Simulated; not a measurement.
# PdTe (TePd-type): zero-pressure volume and bulk modulus with PBEsol + D3(BJ), part 2 of 2

Aim: take the cell of PdTe (TePd-type) to zero pressure with PBEsol + D3(BJ), then fit an equation of state.

DFT PBEsol + D3(BJ), scalar-relativistic, plane waves, PAW.

## 3. Stepping to 20.449 Å³/atom

input.yaml

```yaml
crystal:
  lattice:
    - [4.1229759614, 1.0e-10, 0.0]
    - [-2.0614879808, 3.5706019217, 0.0]
    - [0.0, 0.0, 5.5562317999]
  atoms:
    - { symbol: Te, position: [0.3333333333, 0.6666666667, 0.25] }
    - { symbol: Te, position: [0.6666666667, 0.3333333333, 0.75] }
    - { symbol: Pd, position: [0.0, 0.0, 0.0], spin: 0.05 }
    - { symbol: Pd, position: [0.0, 0.0, 0.5], spin: 0.05 }
basis:
  ecutwfc: 420
  ecutrho_ratio: 4
kpoints:
  mp_grid: { grid: [6, 6, 4] }
hamiltonian:
  xc: pbesol
  dispersion: d3bj
scf:
  occupations: { method: gaussian, width: 0.05 }
output:
  forces: true
  stress: true
  eigenvalues: true
  populations: true
magnetization:
  spin_polarized: true
relax:
  f_tol: 0.04
  max_steps: 40
  cell: { stress_tol: 0.4, fix: [volume] }
```

Run with:

```sh
$ dft run input.yaml --threads 4 --pin off --max-ram 8192MiB --backend cpu --events-out ev --progress --plain --runs-dir out
```

The program printed, cut to the lines that bear on the results:

```text
Warning: RAYON_NUM_THREADS=4 ignored (pool sized by the plan → 4); use --threads N
[...]
Pseudopotentials: kind: paw
Pseudopotential: Te, paw, valence charge 16, recommended cutoff 420 eV (normal), Te.paw
Pseudopotential: Pd, paw, valence charge 18, recommended cutoff 420 eV (normal), Pd.paw
Functional definition: PBEsol
[...]
Crystal: 4 atoms, lattice volume = 81.796 Å³
Basis set: ecut = 420 eV, 1591 PW (Γ), exchange–correlation on 60×60×80 points (8 copies of the dense FFT grid, shifted against one another)
Bands: 41, of which v1, the nominal top of the filled ones, is band 34 counted from 1 (33 counted from 0)
Symmetry: 24 space group operations
Space group: P63/mmc (ITA 194), of the structure as read, at distance tolerance 4.3e-5 Å
Magnetic group: BNS 194.263 (UNI 1493), of the structure as read, at distance tolerance 4.3e-5 Å
k-points: 21 of 144
[...]
Starting moments: Σ|m| = 0.1 μB on 2 of 4 sites
[...]
WARN: the starting moments were not kept: the SCF closed with an absolute magnetisation of 3.6e-5 μB, where they sum to 0.1 μB in size (2 sites). That is at most 0.1 of that sum. Measured as dr2_m measures the in/out step, that magnetisation stands 1.1e-10 eV from none, at or under the [...]
--- Stress (GPa, compression-positive) ---
       -1.206538      -0.000000       0.000000
       -0.000000      -1.206538      -0.000000
        0.000000      -0.000000      -1.202283
  P = ⅓ Tr σ = -1.2051 GPa (-12.051 kbar)
--- Band table (eV; the first three rows and the last of 42) ---
[...]
--- Relaxed structure (1 steps of the walk, 1 accepted, 1 SCFs on fresh bases) ---
  F+E_penalty+E_count = -27620.02071288 eV   max|allowed force component| = 3.253e-18 eV/Å   (the final SCF, on the basis selected at the relaxed cell)
  cell:  # Å, volume = 81.7961 Å³
    - [4.122975961391357, 1.0773505328888484e-10, 0.0]
    - [-2.06148798078898, 3.570601921703617, 0.0]
    - [0.0, 0.0, 5.5562317999]
  atoms:
    - { symbol: Te, position: [0.33333333333333326, 0.6666666666666666, 0.25] }
    - { symbol: Te, position: [0.6666666666666667, 0.3333333333333333, 0.7499999999999999] }
    - { symbol: Pd, position: [0.0, 0.0, 0.0] }
    - { symbol: Pd, position: [0.0, 0.0, 0.5] }
--- Löwdin populations: 4 sites ---
  site symbol       q [e]    m [muB]
     0     Te     16.3951     0.0000
     1     Te     16.3951     0.0000
     2     Pd     17.3403     0.0000
     3     Pd     17.3403     0.0000
  spilling = 0.007782 (of n_electrons = 68.000000)
```

It took 5.5 s on 4 threads of Arm Neoverse V1, shared host; peak memory 0.47 GiB.

How the relaxation went:

```tsv
step	energy from step 1 (meV/atom)	largest force component (eV/Å)	pressure (GPa)	volume (Å³/atom)
1	0.0	0.000	-1.21	20.449
2	0.0	0.000	-1.21	20.449
```

Step 1 is the start. Step 2 repeats the geometry before it on a plane-wave basis chosen anew for the final cell, which leaves the energy as it was. The run keeps the 24 symmetry operations that it found, so it can't reach a distortion that breaks them.

This gives: volume 20.449 Å³/atom, pressure -1.21 GPa, metallic, no moment left.

## 4. Stepping to 20.252 Å³/atom

Changes to input.yaml since step 3:

```diff
@@ -2,5 +2,5 @@
   lattice:
-    - [4.1229759614, 1.0e-10, 0.0]
-    - [-2.0614879808, 3.5706019217, 0.0]
-    - [0.0, 0.0, 5.5562317999]
+    - [4.1096829266, 1.0e-10, 0.0]
+    - [-2.0548414634, 3.5590898159, 0.0]
+    - [0.0, 0.0, 5.5383177535]
   atoms:
@@ -28,4 +28,4 @@
 relax:
-  f_tol: 0.04
+  f_tol: 0.01
   max_steps: 40
-  cell: { stress_tol: 0.4, fix: [volume] }
+  cell: { stress_tol: 0.1, fix: [volume] }
```

Run with:

```sh
$ dft run input.yaml --threads 4 --pin off --max-ram 8192MiB --backend cpu --events-out ev --progress --plain --runs-dir out
```

The program printed, cut to the lines that bear on the results:

```text
Warning: RAYON_NUM_THREADS=4 ignored (pool sized by the plan → 4); use --threads N
[...]
[... 4 set-up lines as earlier in the session ...]
[...]
Crystal: 4 atoms, lattice volume = 81.007 Å³
Basis set: ecut = 420 eV, 1579 PW (Γ), exchange–correlation on 60×60×80 points (8 copies of the dense FFT grid, shifted against one another)
Bands: 41, of which v1, the nominal top of the filled ones, is band 34 counted from 1 (33 counted from 0)
[... 2 set-up lines as earlier in the session ...]
Magnetic group: BNS 194.263 (UNI 1493), of the structure as read, at distance tolerance 4.3e-5 Å
k-points: 21 of 144
[...]
Starting moments: Σ|m| = 0.1 μB on 2 of 4 sites
[...]
WARN: the starting moments were not kept: the SCF closed with an absolute magnetisation of 3.0e-5 μB, where they sum to 0.1 μB in size (2 sites). That is at most 0.1 of that sum. Measured as dr2_m measures the in/out step, that magnetisation stands 7.6e-11 eV from none, at or under the [...]
--- Stress (GPa, compression-positive) ---
        0.032621      -0.000000       0.000000
       -0.000000       0.032621       0.000000
        0.000000       0.000000       0.005968
  P = ⅓ Tr σ = 0.0237 GPa (0.237 kbar)
--- Band table (eV; the first three rows and the last of 42) ---
[...]
--- Relaxed structure (1 steps of the walk, 1 accepted, 1 SCFs on fresh bases) ---
  F+E_penalty+E_count = -27620.02362307 eV   max|allowed force component| = 5.638e-18 eV/Å   (the final SCF, on the basis selected at the relaxed cell)
  cell:  # Å, volume = 81.0075 Å³
    - [4.109682926608788, 1.0773511760634103e-10, 0.0]
    - [-2.054841463397695, 3.559089815888522, 0.0]
    - [0.0, 0.0, 5.5383177535]
  atoms:
    - { symbol: Te, position: [0.3333333333333333, 0.6666666666666666, 0.24999999999999997] }
    - { symbol: Te, position: [0.6666666666666666, 0.33333333333333326, 0.7499999999999999] }
    - { symbol: Pd, position: [0.0, 0.0, 0.0] }
    - { symbol: Pd, position: [0.0, 0.0, 0.49999999999999994] }
--- Löwdin populations: 4 sites ---
  site symbol       q [e]    m [muB]
     0     Te     16.3934     0.0000
     1     Te     16.3934     0.0000
     2     Pd     17.3413     0.0000
     3     Pd     17.3413     0.0000
  spilling = 0.007805 (of n_electrons = 68.000000)
```

Wall time 5.6 s (4 threads of Arm Neoverse V1, shared host); peak memory 0.47 GiB.

How the relaxation went:

```tsv
step	energy from step 1 (meV/atom)	largest force component (eV/Å)	pressure (GPa)	volume (Å³/atom)
1	0.0	0.000	0.02	20.252
2	0.0	0.000	0.02	20.252
```

Step 1 is the start. Step 2 repeats the geometry before it on a plane-wave basis chosen anew for the final cell, which leaves the energy as it was. The run keeps the 24 symmetry operations that it found, so it can't reach a distortion that breaks them.

This gives: volume 20.252 Å³/atom, pressure 0.02 GPa, no gap, no moment left.

## 5. Volume × 0.98 of the new zero

Changes to input.yaml since step 4:

```diff
@@ -2,5 +2,5 @@
   lattice:
-    - [4.1096829266, 1.0e-10, 0.0]
-    - [-2.0548414634, 3.5590898159, 0.0]
-    - [0.0, 0.0, 5.5383177535]
+    - [4.0821003309, 1.0e-10, 0.0]
+    - [-2.0410501656, 3.5352025873, 0.0]
+    - [0.0, 0.0, 5.5011467157]
   atoms:
```

Run with:

```sh
$ dft run input.yaml --threads 4 --pin off --max-ram 8192MiB --backend cpu --events-out ev --progress --plain --runs-dir out
```

The program printed, cut to the lines that bear on the results:

```text
Warning: RAYON_NUM_THREADS=4 ignored (pool sized by the plan → 4); use --threads N
[...]
[... 4 set-up lines as earlier in the session ...]
[...]
Crystal: 4 atoms, lattice volume = 79.387 Å³
Basis set: ecut = 420 eV, 1567 PW (Γ), exchange–correlation on 60×60×80 points (8 copies of the dense FFT grid, shifted against one another)
Bands: 41, of which v1, the nominal top of the filled ones, is band 34 counted from 1 (33 counted from 0)
[... 2 set-up lines as earlier in the session ...]
Magnetic group: BNS 194.263 (UNI 1493), of the structure as read, at distance tolerance 4.3e-5 Å
k-points: 21 of 144
[...]
Starting moments: Σ|m| = 0.1 μB on 2 of 4 sites
[...]
WARN: the starting moments were not kept: the SCF closed with an absolute magnetisation of 1.5e-5 μB, where they sum to 0.1 μB in size (2 sites). That is at most 0.1 of that sum. Measured as dr2_m measures the in/out step, that magnetisation stands 2.8e-11 eV from none, at or under the [...]
--- Stress (GPa, compression-positive) ---
        2.820491       0.000000       0.000000
       -0.000000       2.820491       0.000000
        0.000000       0.000000       2.730103
  P = ⅓ Tr σ = 2.7904 GPa (27.904 kbar)
--- Band table (eV; the first three rows and the last of 42) ---
[...]
--- Relaxed structure (1 steps of the walk, 1 accepted, 1 SCFs on fresh bases) ---
  F+E_penalty+E_count = -27620.00966843 eV   max|allowed force component| = 2.602e-18 eV/Å   (the final SCF, on the basis selected at the relaxed cell)
  cell:  # Å, volume = 79.3873 Å³
    - [4.082100330896385, 1.3660241086939402e-10, 0.0]
    - [-2.0410501655664937, 3.5352025872848305, 0.0]
    - [0.0, 0.0, 5.5011467157]
  atoms:
    - { symbol: Te, position: [0.3333333333333333, 0.6666666666666667, 0.24999999999999997] }
    - { symbol: Te, position: [0.6666666666666667, 0.33333333333333326, 0.75] }
    - { symbol: Pd, position: [0.0, 0.0, 0.0] }
    - { symbol: Pd, position: [0.0, 0.0, 0.49999999999999994] }
--- Löwdin populations: 4 sites ---
  site symbol       q [e]    m [muB]
     0     Te     16.3897    -0.0000
     1     Te     16.3897    -0.0000
     2     Pd     17.3433    -0.0000
     3     Pd     17.3433    -0.0000
  spilling = 0.007854 (of n_electrons = 68.000000)
```

Run time: 5.6 s. Hardware: 4 threads of Arm Neoverse V1, shared host; peak memory 0.47 GiB.

Relaxation path:

```tsv
step	energy from step 1 (meV/atom)	largest force component (eV/Å)	pressure (GPa)	volume (Å³/atom)
1	0.0	0.000	2.79	19.847
2	0.0	0.000	2.79	19.847
```

Step 1 is the start. Step 2 repeats the geometry before it on a plane-wave basis chosen anew for the final cell, which leaves the energy as it was.

This gives: volume 19.847 Å³/atom, pressure 2.79 GPa, no gap, no moment left.

## 6. Volume × 1.02 of the new zero

Changes to input.yaml since step 5:

```diff
@@ -2,5 +2,5 @@
   lattice:
-    - [4.0821003309, 1.0e-10, 0.0]
-    - [-2.0410501656, 3.5352025873, 0.0]
-    - [0.0, 0.0, 5.5011467157]
+    - [4.136900163, 1.0e-10, 0.0]
+    - [-2.0684500816, 3.582660634, 0.0]
+    - [0.0, 0.0, 5.5749964234]
   atoms:
```

Run with:

```sh
$ dft run input.yaml --threads 4 --pin off --max-ram 8192MiB --backend cpu --events-out ev --progress --plain --runs-dir out
```

The program printed, cut to the lines that bear on the results:

```text
Warning: RAYON_NUM_THREADS=4 ignored (pool sized by the plan → 4); use --threads N
[...]
[... 4 set-up lines as earlier in the session ...]
[...]
Crystal: 4 atoms, lattice volume = 82.628 Å³
Basis set: ecut = 420 eV, 1591 PW (Γ), exchange–correlation on 60×60×80 points (8 copies of the dense FFT grid, shifted against one another)
Bands: 41, of which v1, the nominal top of the filled ones, is band 34 counted from 1 (33 counted from 0)
[... 2 set-up lines as earlier in the session ...]
Magnetic group: BNS 194.263 (UNI 1493), of the structure as read, at distance tolerance 4.4e-5 Å
k-points: 21 of 144
[...]
Starting moments: Σ|m| = 0.1 μB on 2 of 4 sites
[...]
WARN: the starting moments were not kept: the SCF closed with an absolute magnetisation of 8.2e-6 μB, where they sum to 0.1 μB in size (2 sites). That is at most 0.1 of that sum. Measured as dr2_m measures the in/out step, that magnetisation stands 6.8e-12 eV from none, at or under the [...]
--- Stress (GPa, compression-positive) ---
       -2.433617       0.000000      -0.000000
        0.000000      -2.433617      -0.000000
       -0.000000      -0.000000      -2.398253
  P = ⅓ Tr σ = -2.4218 GPa (-24.218 kbar)
--- Band table (eV; the first three rows and the last of 42) ---
[...]
--- Relaxed structure (1 steps of the walk, 1 accepted, 1 SCFs on fresh bases) ---
  F+E_penalty+E_count = -27620.01125395 eV   max|allowed force component| = 6.794e-18 eV/Å   (the final SCF, on the basis selected at the relaxed cell)
  cell:  # Å, volume = 82.6276 Å³
    - [4.136900162983842, 1.0773504880927584e-10, 0.0]
    - [-2.0684500815852225, 3.582660634010125, 0.0]
    - [0.0, 0.0, 5.5749964234]
  atoms:
    - { symbol: Te, position: [0.3333333333333333, 0.6666666666666667, 0.25000000000000006] }
    - { symbol: Te, position: [0.6666666666666667, 0.3333333333333333, 0.75] }
    - { symbol: Pd, position: [0.0, 0.0, 0.0] }
    - { symbol: Pd, position: [0.0, 0.0, 0.5000000000000001] }
--- Löwdin populations: 4 sites ---
  site symbol       q [e]    m [muB]
     0     Te     16.3968     0.0000
     1     Te     16.3968     0.0000
     2     Pd     17.3394     0.0000
     3     Pd     17.3394     0.0000
  spilling = 0.007759 (of n_electrons = 68.000000)
```

Run time: 6 s. Hardware: 4 threads of Arm Neoverse V1, shared host; peak memory 0.48 GiB.

Step by step:

```tsv
step	energy from step 1 (meV/atom)	largest force component (eV/Å)	pressure (GPa)	volume (Å³/atom)
1	0.0	0.000	-2.42	20.657
2	0.0	0.000	-2.42	20.657
```

Step 1 is the start. Step 2 repeats the geometry before it on a plane-wave basis chosen anew for the final cell, which leaves the energy as it was. The run keeps the 24 symmetry operations that it found, so it can't reach a distortion that breaks them.

Read off: volume 20.657 Å³/atom, pressure -2.42 GPa, metallic, no moment left.

## 7. Volume × 0.96 of the new zero

Changes to input.yaml since step 6:

```diff
@@ -2,5 +2,5 @@
   lattice:
-    - [4.136900163, 1.0e-10, 0.0]
-    - [-2.0684500816, 3.582660634, 0.0]
-    - [0.0, 0.0, 5.5749964234]
+    - [4.0541398621, 1.0e-10, 0.0]
+    - [-2.0270699312, 3.510988111, 0.0]
+    - [0.0, 0.0, 5.4634664461]
   atoms:
```

Run with:

```sh
$ dft run input.yaml --threads 4 --pin off --max-ram 8192MiB --backend cpu --events-out ev --progress --plain --runs-dir out
```

The program printed, cut to the lines that bear on the results:

```text
Warning: RAYON_NUM_THREADS=4 ignored (pool sized by the plan → 4); use --threads N
[...]
[... 4 set-up lines as earlier in the session ...]
[...]
Crystal: 4 atoms, lattice volume = 77.767 Å³
Basis set: ecut = 420 eV, 1507 PW (Γ), exchange–correlation on 60×60×80 points (8 copies of the dense FFT grid, shifted against one another)
Bands: 41, of which v1, the nominal top of the filled ones, is band 34 counted from 1 (33 counted from 0)
[... 2 set-up lines as earlier in the session ...]
Magnetic group: BNS 194.263 (UNI 1493), of the structure as read, at distance tolerance 4.3e-5 Å
k-points: 21 of 144
[...]
Starting moments: Σ|m| = 0.1 μB on 2 of 4 sites
[...]
WARN: the starting moments were not kept: the SCF closed with an absolute magnetisation of 2.3e-5 μB, where they sum to 0.1 μB in size (2 sites). That is at most 0.1 of that sum. Measured as dr2_m measures the in/out step, that magnetisation stands 6.1e-11 eV from none, at or under the [...]
        0.000000      -0.000000       5.940351
  P = ⅓ Tr σ = 5.9111 GPa (59.111 kbar)
--- Band table (eV; the first three rows and the last of 42) ---
[...]
--- Relaxed structure (2 steps of the walk, 2 accepted, 1 SCFs on fresh bases) ---
  F+E_penalty+E_count = -27619.96605227 eV   max|allowed force component| = 3.108e-18 eV/Å   (the final SCF, on the basis selected at the relaxed cell)
  cell:  # Å, volume = 77.7672 Å³
    - [4.05645941693452, 1.3668028729074267e-10, 1.067064204398898e-34]
    - [-2.028229708585629, 3.5129969044175664, -1.3748722717410108e-35]
    - [1.4380040340994763e-34, 6.1628744318549e-35, 5.457220020085027]
  atoms:
    - { symbol: Te, position: [0.3333333333333334, 0.666666666666667, 0.25] }
    - { symbol: Te, position: [0.6666666666666667, 0.33333333333333337, 0.75] }
    - { symbol: Pd, position: [-7.615362465186872e-36, -3.106985050856112e-36, 3.3047870627116244e-36] }
    - { symbol: Pd, position: [8.166065603681057e-36, -6.678232236702765e-36, 0.5] }
--- Löwdin populations: 4 sites ---
  site symbol       q [e]    m [muB]
     0     Te     16.3852    -0.0000
     1     Te     16.3852    -0.0000
     2     Pd     17.3456    -0.0000
     3     Pd     17.3456    -0.0000
  spilling = 0.007920 (of n_electrons = 68.000000)
```

Wall time 7.2 s (4 threads of Arm Neoverse V1, shared host); peak memory 0.47 GiB.

How the relaxation went:

```tsv
step	energy from step 1 (meV/atom)	largest force component (eV/Å)	pressure (GPa)	volume (Å³/atom)
1	0.0	0.000	5.91	19.442
2	0.0	0.000	5.91	19.442
3	0.0	0.000	5.91	19.442
```

Step 1 is the start. Step 3 repeats the geometry before it on a plane-wave basis chosen anew for the final cell, which leaves the energy as it was.

Read off: volume 19.442 Å³/atom, pressure 5.91 GPa, a metal on this mesh, no moment left.

## 8. Volume × 1.04 of the new zero

Changes to input.yaml since step 7:

```diff
@@ -2,5 +2,5 @@
   lattice:
-    - [4.0541398621, 1.0e-10, 0.0]
-    - [-2.0270699312, 3.510988111, 0.0]
-    - [0.0, 0.0, 5.4634664461]
+    - [4.1637639038, 1.0e-10, 0.0]
+    - [-2.081881952, 3.605925316, 0.0]
+    - [0.0, 0.0, 5.6111987133]
   atoms:
```

Run with:

```sh
$ dft run input.yaml --threads 4 --pin off --max-ram 8192MiB --backend cpu --events-out ev --progress --plain --runs-dir out
```

The program printed, cut to the lines that bear on the results:

```text
Warning: RAYON_NUM_THREADS=4 ignored (pool sized by the plan → 4); use --threads N
[...]
[... 4 set-up lines as earlier in the session ...]
[...]
Crystal: 4 atoms, lattice volume = 84.248 Å³
Basis set: ecut = 420 eV, 1633 PW (Γ), exchange–correlation on 60×60×80 points (8 copies of the dense FFT grid, shifted against one another)
Bands: 41, of which v1, the nominal top of the filled ones, is band 34 counted from 1 (33 counted from 0)
[... 2 set-up lines as earlier in the session ...]
Magnetic group: BNS 194.263 (UNI 1493), of the structure as read, at distance tolerance 4.4e-5 Å
k-points: 21 of 144
[...]
Starting moments: Σ|m| = 0.1 μB on 2 of 4 sites
[...]
WARN: the starting moments were not kept: the SCF closed with an absolute magnetisation of 1.1e-5 μB, where they sum to 0.1 μB in size (2 sites). That is at most 0.1 of that sum. Measured as dr2_m measures the in/out step, that magnetisation stands 1.4e-11 eV from none, at or under the [...]
--- Stress (GPa, compression-positive) ---
       -4.610934       0.000000       0.000000
        0.000000      -4.610934       0.000000
        0.000000       0.000000      -4.515193
  P = ⅓ Tr σ = -4.5790 GPa (-45.790 kbar)
--- Band table (eV; the first three rows and the last of 42) ---
[...]
--- Relaxed structure (1 steps of the walk, 1 accepted, 1 SCFs on fresh bases) ---
  F+E_penalty+E_count = -27619.97562503 eV   max|allowed force component| = 1.446e-18 eV/Å   (the final SCF, on the basis selected at the relaxed cell)
  cell:  # Å, volume = 84.2478 Å³
    - [4.163763903799154, 1.0773489866515353e-10, 0.0]
    - [-2.0818819519928784, 3.605925315996865, 0.0]
    - [0.0, 0.0, 5.6111987133]
  atoms:
    - { symbol: Te, position: [0.33333333333333337, 0.6666666666666667, 0.25] }
    - { symbol: Te, position: [0.6666666666666669, 0.33333333333333326, 0.7500000000000001] }
    - { symbol: Pd, position: [0.0, 0.0, 0.0] }
    - { symbol: Pd, position: [0.0, 0.0, 0.5] }
--- Löwdin populations: 4 sites ---
  site symbol       q [e]    m [muB]
     0     Te     16.4000     0.0000
     1     Te     16.4000     0.0000
     2     Pd     17.3376     0.0000
     3     Pd     17.3376     0.0000
  spilling = 0.007717 (of n_electrons = 68.000000)
```

It took 6.6 s on 4 threads of Arm Neoverse V1, shared host; peak memory 0.48 GiB.

The steps of the relaxation:

```tsv
step	energy from step 1 (meV/atom)	largest force component (eV/Å)	pressure (GPa)	volume (Å³/atom)
1	0.0	0.000	-4.58	21.062
2	0.0	0.000	-4.58	21.062
```

Step 1 is the start. Step 2 repeats the geometry before it on a plane-wave basis chosen anew for the final cell, which leaves the energy as it was. The run keeps the 24 symmetry operations that it found, so it can't reach a distortion that breaks them.

In short: volume 21.062 Å³/atom, pressure -4.58 GPa, metallic, no moment left.

## 9. Energy and pressure against volume

Energies have the smearing extrapolated to zero and count from the lowest point.

```tsv
volume (Å³/atom)	energy (meV/atom)	pressure (GPa)
19.442	14.31	5.91
19.847	3.45	2.79
20.252	0.00	0.02
20.657	3.14	-2.42
21.062	12.13	-4.58
```

volume (Å³/atom), energy (meV/atom) and a bar:
```
    19.44       14.3 ##############################
    19.85        3.5 #######
    20.25        0.0 
    20.66        3.1 #######
    21.06       12.1 #########################
```

## 10. What came out

What follows sums up all 2 parts.

| quantity | value |
| --- | --- |
| V0 | 20.253 Å³/atom |
| B0 | 130 GPa |
| gap on the mesh | none (metal) |
| dispersion energy | -564 meV/atom |
| time in all | 44 s |

What this shows: PBEsol + D3(BJ) puts the minimum at 20.25 Å³/atom, -4.3 % from the cell given, which stood at 4.4 GPa under PBE, with a bulk modulus of 130 GPa. A measured lattice constant a of PdTe is 4.152 Å (“Evidence for unconventional superconductivity and nontrivial topology in PdTe”, 2023, pmc:10133450); the calculated 4.110 Å misses it by -1.0 %. 2 values of this kind are on record (4.152 to 4.15331 Å); this one was drawn at random among those near their median, those with a stated uncertainty first. The calculation is for 0 K without zero-point motion. The PAW datasets were made for PBE. A run loses the moments it was seeded with; other starts can end magnetic. Spin–orbit coupling is left out, though the cell holds Te; it can open a gap where p bands cross.
